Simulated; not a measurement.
An input and the part of its output that reports the observables at the nuclei.

The cell is a computed structure from the Materials Project (it need not be an observed phase).

```yaml
crystal:
  lattice:
    - [4.66720116, 2.6946098461, 7.531806]
    - [-4.66720116, 2.6946098461, 7.531806]
    - [0.0, -5.3892196922, 7.531806]
  atoms:
    - { symbol: Li, position: [0.0, 0.0, 0.0] }
    - { symbol: Li, position: [0.5, 0.5, 0.5] }
    - { symbol: Zr, position: [0.859602, 0.859602, 0.859602] }
    - { symbol: Zr, position: [0.359602, 0.359602, 0.359602] }
    - { symbol: Zr, position: [0.140398, 0.140398, 0.140398] }
    - { symbol: Zr, position: [0.640398, 0.640398, 0.640398] }
    - { symbol: As, position: [0.043256, 0.456744, 0.75] }
    - { symbol: As, position: [0.456744, 0.75, 0.043256] }
    - { symbol: As, position: [0.75, 0.043256, 0.456744] }
    - { symbol: As, position: [0.543256, 0.25, 0.956744] }
    - { symbol: As, position: [0.25, 0.956744, 0.543256] }
    - { symbol: As, position: [0.956744, 0.543256, 0.25] }
    - { symbol: O, position: [0.997186, 0.622757, 0.814892] }
    - { symbol: O, position: [0.622757, 0.814892, 0.997186] }
    - { symbol: O, position: [0.814892, 0.997186, 0.622757] }
    - { symbol: O, position: [0.497186, 0.314892, 0.122757] }
    - { symbol: O, position: [0.314892, 0.122757, 0.497186] }
    - { symbol: O, position: [0.122757, 0.497186, 0.314892] }
    - { symbol: O, position: [0.002814, 0.377243, 0.185108] }
    - { symbol: O, position: [0.377243, 0.185108, 0.002814] }
    - { symbol: O, position: [0.185108, 0.002814, 0.377243] }
    - { symbol: O, position: [0.502814, 0.685108, 0.877243] }
    - { symbol: O, position: [0.685108, 0.877243, 0.502814] }
    - { symbol: O, position: [0.877243, 0.502814, 0.685108] }
    - { symbol: O, position: [0.945737, 0.740358, 0.082145] }
    - { symbol: O, position: [0.740358, 0.082145, 0.945737] }
    - { symbol: O, position: [0.082145, 0.945737, 0.740358] }
    - { symbol: O, position: [0.445737, 0.582145, 0.240358] }
    - { symbol: O, position: [0.582145, 0.240358, 0.445737] }
    - { symbol: O, position: [0.240358, 0.445737, 0.582145] }
    - { symbol: O, position: [0.054263, 0.259642, 0.917855] }
    - { symbol: O, position: [0.259642, 0.917855, 0.054263] }
    - { symbol: O, position: [0.917855, 0.054263, 0.259642] }
    - { symbol: O, position: [0.554263, 0.417855, 0.759642] }
    - { symbol: O, position: [0.417855, 0.759642, 0.554263] }
    - { symbol: O, position: [0.759642, 0.554263, 0.417855] }
kpoints:
  mp_grid: { grid: [3, 3, 3] }
scf:
  occupations: { method: fermi_dirac, width: 0.02 }
hamiltonian:
  xc: pbe
  pseudopotentials: { kind: paw }
output:
  forces: true
  stress: true
  populations: true
  efg:
    quadrupole_moments_barn: { Li: -0.0401, Zr: -0.176, As: 0.311, O: -0.02558 }
    contact_densities: true
```

```sh
dft run input.yaml --threads 1 --pin off --max-ram 2560MiB --backend cpu --events-out ev --progress --plain --runs-dir out
```

Of the output, the block on the nuclei alone is shown; the set-up, the SCF iterations, energies, forces and stress are cut. One atom of each set with nearly equal values is shown.

```
--- PAW observables at the nuclei: V_zz in 10²¹ V/m², potentials from the cell's mean, atoms counted from 1 ---
  atom   1  Li V_zz =    +0.001770   η = 0.0000   by run symmetry: allowed   C_q = -0.0017 MHz
            electrostatic potential = -166.538620 V   contact ρ = 94.174004 e/Å³
  atom   3  Zr V_zz =    -0.858065   η = 0.0000   by run symmetry: allowed   C_q = +3.6516 MHz
            electrostatic potential = -5917.204315 V   contact ρ = 490528.116845 e/Å³
  atom   7  As V_zz =    +2.291679   η = 0.1931   by run symmetry: allowed   C_q = +17.2333 MHz
            electrostatic potential = -4508.358200 V   contact ρ = 235453.824916 e/Å³
  atom  13  O  V_zz =   +13.390889   η = 0.0271   by run symmetry: allowed   C_q = -8.2826 MHz
            electrostatic potential = -619.492439 V   contact ρ = 2157.267781 e/Å³
  atom  25  O  V_zz =   +13.953505   η = 0.2167   by run symmetry: allowed   C_q = -8.6305 MHz
            electrostatic potential = -619.468614 V   contact ρ = 2157.609390 e/Å³
```

The run took 81 s of wall time (81 s of CPU time) and 1.3 GiB at its peak, on 1 thread of Arm Neoverse V2 (aarch64; 8 cores open to the job, memory cap 2.5 GiB, no GPU), a shared host with a load of 0.8 a core.

The largest force is 0.3 eV/Å, so the atoms aren't at the calculated equilibrium and relaxing them would move these values. Without spin–orbit coupling (the program notes it for Zr) the gradients can shift by some per cent, and by up to a factor of two, as the program warns.
